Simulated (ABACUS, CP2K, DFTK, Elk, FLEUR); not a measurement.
## Equation of state of Mo under PBEsol

```
Mo
1.0
     2.74324    0.00000    0.00000
    -0.91441    2.58635    0.00000
    -0.91441   -1.29317    2.23984
Mo
1
Direct
  0.00000 0.00000 0.00000
```

The cell was scaled at fixed shape and fractions and run with CP2K, POTENTIAL_UZH Mo GTH-PBE-q14; TZVP-MOLOPT-PBE-GTH basis; PBEsol, k mesh 12 × 12 × 12 on the cell of 1 atom, fermi-dirac occupations of 0.05 eV, no spin polarisation, no spin-orbit coupling. The potentials were made for PBE. Energies are those that the program minimises, any entropy of the smearing included. For a metal such a mesh isn't converged to the digits shown.

| V (Å³/atom) | energy over the lowest row (meV/atom) |
| --- | --- |
| 14.9381 | 17.45 |
| 15.2560 | ? |
| 15.5738 | 0.00 |
| 15.8916 | 8.68 |
| 16.2095 | 27.38 |
| 16.5273 | 55.05 |
| 16.8451 | 90.77 |

Task: Fit the third-order Birch-Murnaghan form, give V0, B0 and B′, and predict the energy left open.

Result: With y = (V0/V)^(2/3), E = E0 + (9 V0 B0/16) [(y - 1)³ B′ + (y - 1)² (6 - 4y)]. Least squares through the rows shown give V0 = 15.4813 Å³/atom, E0 = -0.48 meV, B0 = 282.9 GPa (1 eV/Å³ = 160.218 GPa) and B′ = 4.34, with a largest miss of 0.01 meV. At V = 15.2560 the form with these constants gives 2.49 meV; the run gave 2.49 meV an atom. Other set-ups at this level, from all their volumes (Å³/atom, GPa): ABACUS, PseudoDojo NC SR 0.4.1 PBEsol standard, plane waves: V0 15.336, B0 283.2; DFTK, PseudoDojo SR PBEsol 0.4.1 standard (PBEsol): V0 15.337, B0 283.2; Elk, all-electron APW+lo, large basis: V0 15.322, B0 283.6; FLEUR, all-electron, FLAPW: V0 15.319, B0 282.7. Measured volume: 15.59 Å³/atom (pmc:5456621, doi:10.3390/ma9100834), so the fit lies -0.7 % from it. The runs are for a static lattice.

Wall times, where recorded: PBEsol equation of state in CP2K, 10 min on one thread. The hosts were shared with other jobs.
